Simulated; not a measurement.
# CuWO4 (P-1): relaxation of cell and atoms with PBEsol

Aim: the relaxation of cell and atoms of CuWO4 with PBEsol.

Everything below comes from runs of the program. Logs are shortened: lines on timing, memory, paths and dates and some standing lists are left out, and cuts for length are marked.

## (1) The crystal as given

The typed cell holds 12 atoms: a = 4.696 Å, b = 4.874 Å, c = 5.829 Å, α = 88.37°, β = 82.79°, γ = 87.56°.

## (2) Relaxation of cell and atoms, PBEsol

The input, input.yaml:

```yaml
crystal:
  lattice:
    - [4.6964, 0.0, 0.0]
    - [0.2074845662, 4.8691813598, 0.0]
    - [0.7315390857, 0.1347758051, 5.7810405412]
  atoms:
    - { symbol: W, position: [0.9834, 0.267, 0.8255] }
    - { symbol: W, position: [0.0166, 0.733, 0.1745] }
    - { symbol: Cu, position: [0.5038, 0.2362, 0.3379] }
    - { symbol: Cu, position: [0.4962, 0.7638, 0.6621] }
    - { symbol: O, position: [0.2155, 0.0512, 0.0964] }
    - { symbol: O, position: [0.7845, 0.9488, 0.9036] }
    - { symbol: O, position: [0.2707, 0.0956, 0.6141] }
    - { symbol: O, position: [0.7293, 0.9044, 0.3859] }
    - { symbol: O, position: [0.7757, 0.4324, 0.1231] }
    - { symbol: O, position: [0.2243, 0.5676, 0.8769] }
    - { symbol: O, position: [0.7519, 0.4171, 0.6444] }
    - { symbol: O, position: [0.2481, 0.5829, 0.3556] }
hamiltonian:
  xc: pbesol
  pseudopotentials: { kind: paw }
kpoints:
  mp_grid: { grid: [6, 6, 5] }
scf:
  occupations: { method: fermi_dirac, width: 0.05 }
output:
  forces: true
  stress: true
  eigenvalues: true
  write_density: true
  write_potential: true
  elf: true
  volumetric_format: npy
relax:
  f_tol: 0.01
  max_steps: 40
  cell: { stress_tol: 0.05 }
```

Potentials or basis: built-in PAW.

On the command line:

```bash
$ dft run input.yaml --threads 4 --pin off --max-ram 11264MiB --backend cpu --events-out ev --progress --plain --runs-dir out
```

Output:

```text
Warning: RAYON_NUM_THREADS=4 ignored (pool sized by the plan → 4); use --threads N
Engine: dft, x86_64-unknown-linux-gnu
Pseudopotentials: kind: paw
Pseudopotential: W, paw, valence charge 14, recommended cutoff 420 eV (normal), W.paw
Pseudopotential: Cu, paw, valence charge 19, recommended cutoff 420 eV (normal), Cu.paw
Pseudopotential: O, paw, valence charge 6, recommended cutoff 420 eV (normal), O.paw
Functional definition: PBEsol
  exchange = pbesol_x
  correlation = pbesol_c
Crystal: 12 atoms, lattice volume = 132.199 Å³
Basis set: ecut = 420 eV, 2573 PW (Γ), exchange–correlation on 64×72×80 points (8 copies of the dense FFT grid, shifted against one another)
Bands: 69, of which v1, the nominal top of the filled ones, is band 57 counted from 1 (56 counted from 0)
Symmetry: 2 space group operations
Space group: P-1 (ITA 2), of the structure as read, at distance tolerance 5.1e-5 Å
k-points: 92 of 180
Non-local potential: W, projectors of the file, l = 0: 3, l = 1: 2, l = 2: 2, l = 3: 1
Non-local potential: Cu, projectors of the file, l = 0: 3, l = 1: 2, l = 2: 3, l = 3: 1
Non-local potential: O, projectors of the file, l = 0: 2, l = 1: 2, l = 2: 1
PAW form: soft (Blöchl's): semilocal exchange-correlation on the pseudo side does not see the compensation charge
PAW frozen core: W, regenerated for the run's functional, and the local potential with it (the file was generated under x = pbe(κ = 0.804, μ = 0.2195149727645171), c = pbe(β = 0.06672455060314922))
PAW frozen core: Cu, regenerated for the run's functional, and the local potential with it (the file was generated under x = pbe(κ = 0.804, μ = 0.2195149727645171), c = pbe(β = 0.06672455060314922))
PAW frozen core: O, regenerated for the run's functional, and the local potential with it (the file was generated under x = pbe(κ = 0.804, μ = 0.2195149727645171), c = pbe(β = 0.06672455060314922))
PAW one-centre angular grid: W, 590 points (default); XC on 64 Gauss nodes
PAW one-centre angular grid: Cu, 590 points (default); XC on 64 Gauss nodes
PAW one-centre angular grid: O, 110 points (default); XC on 64 Gauss nodes
Initial density: superposition of atomic densities (neutral atoms: chi_scale 0, normalization atom), corrected by the library's trained network
Initial wavefunctions: pseudopotential atomic-orbital guess
Functional: x = pbesol(κ = 0.804, μ = 0.12345679012345678), c = pbesol(β = 0.046)
SCF iter   1: F=—  HF=-38176.062516 eV  |F-HF|=—  |Δ(HF+E_count)|=         —  Δρ=2.00e-2  dr2=4.53e-1  ethr=1.77e-3  ⟨swp⟩=6.2  Hψ=22889  notcnv=0  defer=211
preconditioner: auto → LDOS  [metal: Δε(μ)=0.002 eV  Ē_g=10.689 eV  σ=0.050 eV  W_gap=0.01  n_scr=36 (ndim 8)  ℏωp=29.2 eV  f_vac=0.048  D(μ)=5.29/eV (n_scr^D=38)  β→1.0]
SCF iter   2: F=—  HF=-38176.119357 eV  |F-HF|=—  |Δ(HF+E_count)|=   5.68e-2  Δρ=2.56e-2  dr2=7.10e-1  ethr=3.97e-4  ⟨swp⟩=3.0  Hψ=12417  notcnv=0  defer=458
SCF iter   3: F=—  HF=-38175.969007 eV  |F-HF|=—  |Δ(HF+E_count)|=   1.50e-1  Δρ=6.10e-3  dr2=3.73e-2  ethr=3.97e-4  ⟨swp⟩=2.0  Hψ=9572  notcnv=0  defer=458
SCF iter   4: F=—  HF=-38175.964136 eV  |F-HF|=—  |Δ(HF+E_count)|=   4.87e-3  Δρ=2.69e-3  dr2=7.66e-3  ethr=3.27e-5  ⟨swp⟩=2.7  Hψ=9181  notcnv=0  defer=458
SCF iter   5: F=—  HF=-38175.963259 eV  |F-HF|=—  |Δ(HF+E_count)|=   8.77e-4  Δρ=1.11e-3  dr2=1.58e-3  ethr=6.72e-6  ⟨swp⟩=1.9  Hψ=6232  notcnv=0  defer=458
SCF iter   6: F=—  HF=-38175.963160 eV  |F-HF|=—  |Δ(HF+E_count)|=   9.88e-5  Δρ=7.32e-4  dr2=4.48e-4  ethr=1.39e-6  ⟨swp⟩=2.0  Hψ=6517  notcnv=0  defer=458
SCF iter   7: F=—  HF=-38175.963081 eV  |F-HF|=—  |Δ(HF+E_count)|=   7.93e-5  Δρ=9.06e-5  dr2=9.51e-6  ethr=3.93e-7  ⟨swp⟩=2.1  Hψ=8481  notcnv=0  defer=458
SCF iter   8: F=—  HF=-38175.962970 eV  |F-HF|=—  |Δ(HF+E_count)|=   1.11e-4  Δρ=4.13e-5  dr2=1.80e-6  ethr=8.34e-9  ⟨swp⟩=2.3  Hψ=9749  notcnv=0  defer=458
SCF iter   9: F=—  HF=-38175.962970 eV  |F-HF|=—  |Δ(HF+E_count)|=   1.60e-7  Δρ=9.86e-6  dr2=1.39e-7  ethr=1.58e-9  ⟨swp⟩=2.9  Hψ=9670  notcnv=0  defer=458
SCF iter  10: F=-38175.962970 eV  HF=-38175.962970 eV  |F-HF|=1.42e-8  |Δ(HF+E_count)|=   1.72e-8  Δρ=3.64e-6  dr2=1.70e-8  ethr=8.77e-11  ⟨swp⟩=15.2  Hψ=44528  notcnv=0
SCF 1 converged in 10 iterations: F = -38175.962970 eV  dr2 = 1.70e-8
relax step   1: F+E_penalty+E_count = -38175.96296956 eV  Δ(F+E_penalty+E_count) = +0.000e0 eV  max|allowed force component| = 2.854e0 eV/Å  Δτ_max = 0.0000 Å  P = -0.093 GPa  Ω = 132.199 Å³  (10 SCF iters, dr2 threshold 1.00e-7 eV, accepted)
Crystal: 12 atoms, lattice volume = 131.374 Å³
[... 177 lines left out ...]
Entropy (-TS):   -0.035420 eV (-2.952 meV/atom)
Fermi energy:    10.101571 eV
--- Per-component energies (eV) ---
  E_band       = -1422.166801
  E_kinetic    = 2880.914564
  E_local      = -15101.231779  (includes V_loc(G=0)·N_el)
  E_nonlocal   = 1175.192849
  E_hartree    = 6248.362912
  E_xc         = -1281.799927
  E_vxc        = -1443.157339  (∫ρ·V_xc dr)
  E_paw        = -21339.151482  (= ΣΔE_a)
  E_vpaw       = -1430.630907  (= ΣTr[D̂ρ^β])
  E_aug_tail   = 0.019955  (compensation charges beyond the density's cutoff)
  E_ewald      = -10759.752628
  E_core_change = 1.138292  (= ΣΔE_core)
  E_smearing   = -0.035420  (= −TS)
  E_closure    = 0.000000  (closes the sum)
  Σ components = -38176.342663   (vs F -38176.342663, Δ=0.00e0)
--- Forces (eV/Å), atoms counted from 1 ---
  atom   1  W      0.00040913    -0.00141427    -0.00271595
  atom   2  W     -0.00040913     0.00141427     0.00271595
  atom   3  Cu     0.00134953    -0.00091211    -0.00053679
  atom   4  Cu    -0.00134953     0.00091211     0.00053679
  atom   5  O      0.00093054    -0.00160139    -0.00061954
  atom   6  O     -0.00093054     0.00160139     0.00061954
  atom   7  O     -0.00139850    -0.00052447     0.00352162
  atom   8  O      0.00139850     0.00052447    -0.00352162
  atom   9  O      0.00006754    -0.00146242     0.00030639
  atom  10  O     -0.00006754     0.00146242    -0.00030639
  atom  11  O      0.00040552    -0.00013694     0.00019545
  atom  12  O     -0.00040552     0.00013694    -0.00019545
  max |Σ_I F_I| component: 0.00e0 eV/Å
--- Stress (GPa, compression-positive) ---
        0.010206       0.012648       0.024368
        0.012648      -0.008935       0.007887
        0.024368       0.007887       0.004255
  P = ⅓ Tr σ = 0.0018 GPa (0.018 kbar)
--- Band table (eV; the first three rows and the last of 92) ---
  k-point 0: bands = ["-101.6374", "-101.6371", "-65.0134", "-65.0031", "-59.4348", "-59.4314", "-59.4047", "-59.4038", "-58.6542", "-58.6529", "-29.5114", "-29.3798", "-29.3757", "-29.3220", "-29.3125", "-29.2592", "-9.4580", "-8.1189", "-8.0509", "-7.9257", "-7.9152", "-7.7620", "-7.3716", "-7.1559", "2.7362", "2.9963", "3.4165", "3.5711", "3.9360", "4.2657", "4.4250", "4.7188", "4.8261", "5.1757", "5.4124", "5.9231", "5.9483", "6.0998", "6.4003", "6.4573", "6.8554", "6.9657", "7.3030", "7.4727", "7.7327", "7.7586", "8.1205", "8.1488", "8.3490", "8.5529", "8.5609", "8.9463", "8.9913", "9.0472", "9.0665", "9.5361", "9.6239", "10.0646", "12.4457", "12.7276", "13.0227", "13.3281", "13.5644", "13.8664", "15.0899", "16.6638", "17.1220", "17.5030", "17.8209"]
  k-point 1: bands = ["-101.6374", "-101.6371", "-65.0134", "-65.0031", "-59.4348", "-59.4314", "-59.4047", "-59.4038", "-58.6542", "-58.6529", "-29.5107", "-29.3794", "-29.3758", "-29.3227", "-29.3126", "-29.2595", "-9.3826", "-8.3011", "-8.0681", "-7.9423", "-7.8740", "-7.6938", "-7.3585", "-7.1501", "2.8713", "3.1073", "3.4143", "3.5798", "3.8258", "4.3578", "4.4022", "4.5915", "4.8298", "5.1547", "5.4079", "5.7415", "5.9539", "6.1511", "6.4003", "6.6993", "6.8333", "7.0260", "7.1618", "7.3106", "7.4897", "7.7467", "8.0760", "8.2440", "8.3942", "8.5445", "8.6217", "8.7285", "8.9892", "9.0597", "9.2439", "9.5582", "9.7718", "10.1340", "12.4675", "12.5728", "13.0377", "13.4013", "13.5729", "13.8192", "15.4586", "16.6590", "16.8335", "17.6087", "17.7094"]
  k-point 2: bands = ["-101.6374", "-101.6371", "-65.0134", "-65.0031", "-59.4348", "-59.4314", "-59.4047", "-59.4038", "-58.6542", "-58.6529", "-29.5095", "-29.3788", "-29.3760", "-29.3238", "-29.3128", "-29.2599", "-9.2068", "-8.5981", "-8.0537", "-7.9476", "-7.8727", "-7.6319", "-7.3380", "-7.1409", "3.2061", "3.3489", "3.4242", "3.5485", "3.8234", "4.0520", "4.1262", "4.4531", "4.9699", "5.2151", "5.6046", "5.8079", "5.9260", "6.1754", "6.3681", "6.5353", "6.8175", "6.9751", "7.0594", "7.2000", "7.3435", "7.5682", "8.0316", "8.2820", "8.4825", "8.5230", "8.6789", "8.6940", "8.9337", "9.1118", "9.4118", "9.5381", "9.9257", "10.3154", "12.2693", "12.6371", "13.1519", "13.2669", "13.6122", "13.7919", "16.3091", "16.4236", "16.7827", "17.2214", "17.6063"]
  k-point 91: bands = ["-101.6373", "-101.6372", "-65.0094", "-65.0070", "-59.4343", "-59.4320", "-59.4047", "-59.4037", "-58.6545", "-58.6527", "-29.5196", "-29.4050", "-29.3600", "-29.3353", "-29.3017", "-29.2443", "-8.5666", "-8.5087", "-8.2866", "-8.1097", "-7.8038", "-7.7713", "-7.4350", "-7.3734", "2.8894", "3.1875", "3.4084", "3.5736", "3.8603", "3.9519", "4.3015", "4.8493", "5.1531", "5.3097", "5.5772", "5.9223", "6.0641", "6.1076", "6.2820", "6.7092", "6.7717", "6.9163", "7.2310", "7.2859", "7.4258", "7.4698", "7.7240", "7.9397", "8.4371", "8.6008", "8.7057", "8.9257", "9.0078", "9.0491", "9.2771", "9.4536", "9.8793", "10.1294", "12.7327", "12.7621", "12.9771", "13.2350", "13.4329", "13.5081", "15.9866", "16.0850", "17.8280", "17.9803", "18.8210"]
--- Relaxed structure (12 steps of the walk, 11 accepted, 2 SCFs on fresh bases) ---
  F+E_penalty+E_count = -38176.34266310 eV   max|allowed force component| = 3.522e-3 eV/Å   (the final SCF, on the basis selected at the relaxed cell)
  cell:  # Å, volume = 132.7555 Å³
    - [4.682144196686254, 0.03876896444506826, 0.03734936770009703]
    - [0.24705003333403677, 4.865581876078709, 0.04679364945222979]
    - [0.7764063563618618, 0.194265328963644, 5.837749368718472]
  atoms:
    - { symbol: W, position: [0.983374969939939, 0.25349809955872776, 0.829292487507645] }
    - { symbol: W, position: [0.016625030060060993, 0.746501900441272, 0.17070751249235505] }
    - { symbol: Cu, position: [0.50506546782959, 0.25341671544320493, 0.34237136167000404] }
    - { symbol: Cu, position: [0.4949345321704097, 0.7465832845567949, 0.6576286383299959] }
    - { symbol: O, position: [0.2181539458158328, 0.052896110743079594, 0.0865134841509318] }
    - { symbol: O, position: [0.7818460541841673, 0.9471038892569201, 0.9134865158490681] }
    - { symbol: O, position: [0.27152109027231697, 0.09364516927042792, 0.6190310774046452] }
    - { symbol: O, position: [0.7284789097276827, 0.906354830729572, 0.38096892259535475] }
    - { symbol: O, position: [0.7853599156073594, 0.4289547784761906, 0.12039388584497872] }
    - { symbol: O, position: [0.21464008439264085, 0.5710452215238092, 0.8796061141550213] }
    - { symbol: O, position: [0.7511445081721927, 0.4305412531748526, 0.6488281419960749] }
    - { symbol: O, position: [0.2488554918278073, 0.5694587468251474, 0.3511718580039252] }
```

Wall time 3 min (4 threads of AMD EPYC 7R43 (Zen 3), shared host); peak memory 1 GiB.

Results:

```
Free energy                            : -38176.3427 eV
Relaxed volume                         : 11.06 Å³/atom
Relaxed cell                           : a = 4.682 Å, b = 4.872 Å, c = 5.892 Å, α = 87.18°, β = 81.96°, γ = 86.61°
Space group after relaxing (to 0.05 Å) : P-1 (No. 2)
Energy gained by relaxing              : 31.6 meV/atom
Ionic steps                            : 13
Pressure after relaxing                : 0.0 GPa
Largest force after relaxing           : 0.004 eV/Å
Band gap on the k mesh                 : none (metal or under the smearing width)
```

Forces in eV/Å, atoms in the order of the input:
```
W    0.000 -0.001 -0.003
W    0.000  0.001  0.003
Cu   0.001 -0.001 -0.001
Cu  -0.001  0.001  0.001
O    0.001 -0.002 -0.001
O   -0.001  0.002  0.001
O   -0.001 -0.001  0.004
O    0.001  0.001 -0.004
O    0.000 -0.001  0.000
O    0.000  0.001  0.000
O    0.000  0.000  0.000
O    0.000  0.000  0.000
```

The path:
| step | energy change (eV) | largest force (eV/Å) | volume (Å³) |
| --- | --- | --- | --- |
| 1 | 0.0000 | 3.0204 | 132.20 |
| 2 | -0.2532 | 0.8750 | 131.37 |
| 3 | -0.3478 | 0.5042 | 131.00 |
| 4 | -0.3735 | 0.1545 | 131.40 |
| 5 | -0.3695 | 0.1512 | 132.97 |
| 6 | -0.3763 | 0.0408 | 132.38 |
| 7 | -0.3763 | 0.0325 | 132.42 |
| 8 | -0.3762 | 0.0182 | 132.45 |
| 9 | -0.3762 | 0.0027 | 132.47 |
| 10 | -0.3794 | 0.0025 | 132.47 |
| 11 | -0.3784 | 0.0135 | 132.71 |
| 12 | -0.3782 | 0.0038 | 132.76 |
| 13 | -0.3797 | 0.0038 | 132.76 |

Final structure:
```xyz
12
Lattice="4.6821 0.0388 0.0373 0.2471 4.8656 0.0468 0.7764 0.1943 5.8377" Properties=species:S:1:pos:R:3 pbc="T T T"
W     5.3108    1.4326    4.8898
W     0.3948    3.6660    1.0321
Cu    2.6932    1.3191    2.0294
Cu    3.0124    3.7795    3.8925
O     1.1017    0.2826    0.5157
O     4.6039    4.8160    5.4062
O     1.7751    0.5864    3.6283
O     3.9305    4.5122    2.2936
O     3.8766    2.1410    0.7522
O     1.8290    2.9577    5.1697
O     4.1271    2.2500    3.8359
O     1.5785    2.8486    2.0860
```

Levels at points of the mesh, in eV from the Fermi level:
```csv
k point,band 54,band 55,band 56,band 57,band 58,band 59,band 60,band 61
"(0.00, 0.00, 0.00)",-1.05,-1.04,-0.57,-0.48,-0.04,2.34,2.63,2.92
"(0.00, -0.50, 0.00)",-1.07,-0.90,-0.61,-0.30,0.50,2.64,2.65,2.76
"(-0.50, 0.00, 0.00)",-1.06,-0.77,-0.72,-0.28,0.44,2.51,2.54,2.74
"(-0.50, -0.50, 0.00)",-0.91,-0.71,-0.68,0.02,0.32,2.57,2.76,2.79
```

Caveat: the plane-wave basis is chosen anew once the cell has moved, so the energies of steps on either side of that aren't comparable; the pressure holds a Pulay correction of +0.8 GPa for the finite cutoff; the run has no spin polarisation; semilocal functionals often make such compounds metallic where correlation or magnetic order opens a gap, which also shifts bond lengths; the PAW data sets come from PBE, with cores solved anew for the run's functional, which leaves a small shift of forces and pressure.
